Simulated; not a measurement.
**CuO (Tenorite): the effect of functional**

The system is CuO (Tenorite).

```
Cu O
1.0
     2.38778   -1.74486    0.00000
     2.38778    1.74486    0.00000
    -0.86670    0.00000    5.15707
Cu O
2 2
Direct
  0.50000 0.00000 0.50000
  0.00000 0.50000 0.00000
  0.41840 0.58160 0.75000
  0.58160 0.41840 0.25000
```

The cell isn't the ideal one: volume scaled by 1.06.

Alike in all runs:

- Program: an electronic-structure code
- Task: single point
- Potentials or basis: built-in PAW
- k mesh: 10 × 10 × 5
- Occupations: fermi-dirac, width 0.05 eV
- Spin: no spin polarisation

```csv
functional,cutoff,pressure (GPa),largest force (eV/Å)
LDA,420 eV (not typed: the program's choice for these potentials),-17.7,0.63
r2SCAN,500 eV (not typed: the program's choice for these potentials),?,?
PBE,420 eV (not typed: the program's choice for these potentials),-3.9,0.43
```

Question: What does the run with functional r2SCAN give?

Answer: Pressure -10.5 GPa; largest force 0.45 eV/Å.

Caveats: the run has no spin polarisation; the PAW data sets come from PBE, with cores solved anew for the run's functional, which leaves a small shift of forces and pressure (some runs).

Wall-clock times with 4 atoms in the input: PBE single point, 4.1 s; LDA single point, 7.1 s; r2SCAN single point, 12 s. They ran on 2 threads of Arm Neoverse V1. This isn't a like-for-like benchmark. The hosts were shared, so the times are rough. The program was a development build.
